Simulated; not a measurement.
## CrB₂

The computed numbers are results of PBE with spin–orbit coupling (two-component spinors) in a plane-wave PAW code at 420 eV, Γ-centred 14×14×12 mesh, 0.05 eV Gaussian smearing; PAW files: the program's generated set soft_2.

```
Cr B
1.0
     2.96007    0.00000    0.00000
    -1.48004    2.56350    0.00000
     0.00000    0.00000    3.02991
Cr B
1 2
Direct
  0.00000 0.00000 0.00000
  0.33333 0.66667 0.50000
  0.66667 0.33333 0.50000
```

The chain of runs began from a cell as deposited in COD, expanded in volume.

Magnetic state: ferromagnetic, site spin moments Cr 1.06; B 0.07 μB, along [001] (Cartesian), which lowers the symmetry.

Problem. Which orbitals carry the states at the Fermi level, and how many states are there?

Solution. Within 0.1 eV of it: Cr 3d 88 %, B 2p 11 % (shares among the projected shells). The density of states at the Fermi level is about 2.1 states/eV per cell, averaged over 0.3 eV.

Density of states (tetrahedra, averaged over 0.3 eV; states/eV per cell of 3 atoms; energy in eV from the Fermi level):

| E (eV) | DOS |
| --- | --- |
| -6.70 | 0.77 |
| -6.40 | 0.87 |
| -6.10 | 1.02 |
| -5.80 | 1.05 |
| -5.50 | 1.23 |
| -5.20 | 1.34 |
| -4.90 | 1.39 |
| -4.60 | 1.53 |
| -4.30 | 1.80 |
| -4.00 | 2.02 |
| -3.70 | 1.81 |
| -3.40 | 1.32 |
| -3.10 | 1.01 |
| -2.80 | 0.96 |
| -2.50 | 0.88 |
| -2.20 | 0.78 |
| -1.90 | 0.59 |
| -1.60 | 0.60 |
| -1.30 | 0.78 |
| -1.00 | 0.78 |
| -0.70 | 1.24 |
| -0.40 | 2.01 |
| -0.10 | 2.22 |
| 0.20 | 2.18 |
| 0.50 | 1.31 |
| 0.80 | 1.46 |
| 1.10 | 2.27 |
| 1.40 | 2.81 |
| 1.70 | 2.34 |
| 2.00 | 1.50 |
| 2.30 | 1.36 |
| 2.60 | 1.16 |
| 2.90 | 0.87 |
| 3.20 | 1.11 |
| 3.50 | 0.78 |
| 3.80 | 0.62 |
| 4.10 | 0.68 |

Site moments are of spin, integrated over Gaussian weights of 0.5 Å, which gives about a tenth less on f atoms than spheres do. Only parallel moments were tried, so the real magnetic order may be another.

Cost: the run behind this (3 atoms in its input, 3 SCF iterations) needed 13 s of wall time on 4 threads of AMD EPYC 9R45 (Zen 5), with a peak memory of 0.88 GiB. Launch command: `dft run input.yaml --threads 4 --pin off --max-ram 7168MiB --backend cpu --events-out ev --progress --plain --runs-dir out`. The host was shared with other jobs. The program was a development build.
